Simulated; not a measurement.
The elements of this relaxed trial crystal are hidden behind letters.

```
lattice vectors (Å)
   5.8853    0.0000    0.0000
   0.0000    5.8853    0.0000
   0.0000    0.0000    6.6134
fractional positions
X 0.8163 0.3173 0.4324
X 0.1837 0.6827 0.4324
X 0.6827 0.8163 0.4324
X 0.3173 0.1837 0.4324
X 0.0000 0.0000 0.7800
Z 0.0000 0.0000 0.1651
```

The calculation used DFT PBE, scalar-relativistic, plane waves, PAW. Cutoff 420 eV, Γ-centred 6×6×6 mesh (6-atom cell), Gaussian smearing of 0.10 eV, no spin polarisation.

- Space group: P4 (No. 75)
- Conventional cell: a = 5.885 Å, c = 6.613 Å
- Volume per atom: 38.18 Å³
- Density: 1.45 g/cm³
- Energy over the elements: +0.04 eV/atom
- Gap on the 6×6×6 mesh of the 6-atom cell: 0 eV (a metal)

Energies are uncorrected and count from the elements' standard states at the same level.

Question: X is an s-block element of period 3 and Z is a p-block element of period 4. Which elements are they?

Answer: X = Mg, Z = Se, so the formula is Mg5Se. Density times volume gives a mean mass of 1.45 × 38.18/1.6605 = 33.3 u per atom, and this set has 33.4 u. Among the elements that the hints allow, noble gases aside, only these give it. Mg on a site of symmetry 1 has 1 Se at 2.79 Å and 6 Mg at 3.04–3.15 Å; around Mg on a site of symmetry 4 lie 1 Se at 2.55 Å and 4 Mg at 3.15 Å; Se has 1 Mg at 2.55 Å and 4 Mg at 2.79 Å.

Symmetry constrained the relaxation, so the result can be a saddle point. Another cell of Mg5Se relaxed alike, in Cm (a Materials Project cell), lies 244 meV/atom lower, so this cell isn't the stable form at this level.

Wall-clock times with 6 atoms in the input, where recorded: PBE single point, 14 s; PBE cell relaxation (3 runs), 3.5 to 29 min each. They ran on one thread of Intel Xeon at 2.5 GHz (Skylake/Cascade Lake). Launch command: `dft run input.yaml --threads 1 --pin off --max-ram 2560MiB --backend cpu --events-out ev --progress --plain --runs-dir out`. The times give a sense of scale, and aren't a controlled comparison. The hosts were shared, so the times are rough. The program was a development build.
